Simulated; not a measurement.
## HfTe2: relaxation of the atoms with r2SCAN+rVV10

HfTe2:

```
Hf Te
1.0
     3.99240    0.00000    0.00000
    -1.99620    3.45752    0.00000
     0.00000    0.00000    7.03236
Hf Te
1 2
Cartesian
  0.0061 -0.0149 0.0022
  1.9808 1.1578 5.2961
  0.0161 2.3038 1.7311
```

The cell is a database's computed one.

The cell isn't the ideal one: atoms moved at random.

```yaml
Program: an electronic-structure code
Task: relaxation of the atoms
Functional: r2SCAN
Dispersion: rVV10
Potentials_or_basis: all-electron PAW datasets made for the crystal
k_mesh: 6 × 6 × 3
Occupations: cold, width 0.1 eV
Spin: no spin polarisation
Basis_xc_grid: 4
```

```
Energy gained by relaxing    : 1.2 meV/atom
Ionic steps                  : 3
Pressure after relaxing      : -0.8 GPa
Largest force after relaxing : 0.003 eV/Å
```

Forces in eV/Å, atoms in the order of the input:
```
Hf   0.000  0.003  0.000
Te   0.001 -0.002  0.000
Te   0.000 -0.002  0.000
```

Stress tensor (GPa, compression positive):
```
-0.78  0.00  0.00
 0.00 -0.78  0.00
 0.00  0.00 -0.98
```

The path:
```tsv
step	energy change (eV)	largest force (eV/Å)
1	0.0000	0.1740
2	-0.0037	0.0034
3	-0.0037	0.0034
```

Final structure:
```yaml
crystal:
  lattice:
    - [3.99240, 0.00000, 0.00000]
    - [-1.99620, 3.45752, 0.00000]
    - [0.00000, 0.00000, 7.03236]
  atoms:
    - { symbol: Hf, position: [0.99997, 0.99875, 0.99986] }
    - { symbol: Te, position: [0.66671, 0.33240, 0.75142] }
    - { symbol: Te, position: [0.33345, 0.66571, 0.24830] }
```

Wall time 3.6 min on 2 threads of AMD EPYC 7R43 64-Core Processor (Zen 3), with other jobs on the host, peak memory 1.9 GiB.

Spin-orbit coupling is left out, which matters for the levels of Hf, Te.
